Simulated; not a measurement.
## MoPt under changes of volume

One of the cells (15.605 Å³/atom); the others are scaled copies at fixed shape and fractional positions:

```
CELL_PARAMETERS angstrom
2.82147 0.00000 0.00000
-1.41074 2.44347 0.00000
0.00000 0.00000 4.52709
ATOMIC_POSITIONS crystal
Pt 0.33333 0.66667 0.50000
Mo 0.66667 0.33333 0.00000
```

The cell comes from a database or a generator and needn't be the stable form of this composition.

- Program: an electronic-structure code
- Functional: HSE06
- Potentials or basis: built-in PAW
- Cutoff: 420 eV (not typed: the program's choice for these potentials)
- k mesh: 6 × 6 × 4
- Occupations: fermi-dirac, width 0.05 eV
- Spin: no spin polarisation

```tsv
volume (Å³/atom)	energy over the lowest point (meV/atom)	pressure (GPa)
14.669	8.89	8.0
14.981	0.00	1.3
15.293	?	?
15.605	17.83	-10.0
15.917	41.95	-14.7
16.230	74.70	-18.9
16.542	115.10	-22.5
```

Problem. What does the run at 15.293 Å³/atom give?

Solution. Energy over the lowest point 3.43 meV/atom; pressure -4.7 GPa.

Worked out: A Birch-Murnaghan fit of order 3 (a polynomial in V^(-2/3)) to the other rows has its minimum at 15.04 Å³/atom with B0 = V·E''(V) = 298 GPa and B' = 4.8 at fixed shape and positions, which overstates the stiffness. It gives 3.45 meV/atom at 15.293 Å³/atom, against the run's 3.43, and -dE/dV = -4.7 GPa, against -4.7.

Energies are extrapolated to zero smearing.

Caveats: all runs use coarse meshes; the PAW data sets come from PBE, with cores solved anew for the run's functional, which leaves a small shift of forces and pressure; the thresholds are loose for stress.

Timing: 7 timed runs behind this (HSE06 single point; inputs of 2 atoms) took 9.1 to 12 s of wall time each (median 10 s), on one NVIDIA H100 GPU, with 2 threads of AMD EPYC 7R13 (Zen 3). The hosts were shared with other jobs. The program was a development build.
